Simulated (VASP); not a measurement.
# Find the fault: BaO, energy along a vibration (SMASS = -2)

BaO, R3m (no. 160), 2 atoms in the cell. PBE, energy along a line of displacements; PAW potentials Ba_sv, O (PBE set).

The run ends normally, but its results are wrong: harmonic frequency 63.52 in place of 3.792 THz.

The input:

INCAR:
```
  GGA = PE
  PREC = Accurate
  ENCUT = 520
  EDIFF = 1E-7
  ALGO = Normal
  LREAL = False
  LASPH = True
  ISMEAR = 0
  SIGMA = 0.03
  ISYM = 0
  LWAVE = False
  LCHARG = False
  IBRION = 0
  SMASS = -2
  POTIM = 10
  NSW = 9
  NELMIN = 4
  IWAVPR = 11
  KPAR = 2
```

KPOINTS:
```
Automatic mesh
0
Gamma
  5 5 5
  0 0 0
```

POSCAR:
```
BaO
1.0
    0.0000000000      2.7500000000      2.7500000000
    2.7500000000      0.0000000000      2.7500000000
    2.7500000000      2.7500000000      0.0000000000
Ba O
1 1
Direct
   -0.0008762816     -0.0008762816     -0.0008762816
    0.5075215405      0.5075215405      0.5075215405

    0.0012048872   0.0012048872   0.0012048872
   -0.0103421182  -0.0103421182  -0.0103421182
```

Commands:
```
cat potpaw_PBE.64/Ba_sv/POTCAR potpaw_PBE.64/O/POTCAR > POTCAR
mpirun -np 2 vasp_std > vasp.out
```

## Answer

Cause: POTIM multiplies the typed steps tenfold. With SMASS = -2 the atoms move by the velocities typed in POSCAR times POTIM, so POTIM scales the scanned displacements.

Changes that mend it:
```
- POTIM = 10
+ POTIM = 1
```

The working inputs serve as the yardstick here. Their own meshes and cutoffs needn't be converged.

Cost: 3 timed runs behind this (inputs of 2 atoms) took 1.8 to 41 min of wall time each, on 2 MPI ranks of Intel Xeon Platinum 8259CL (Skylake/Cascade Lake). Among them: PBE relaxation, 41 min. The hosts were shared, so the times are rough.
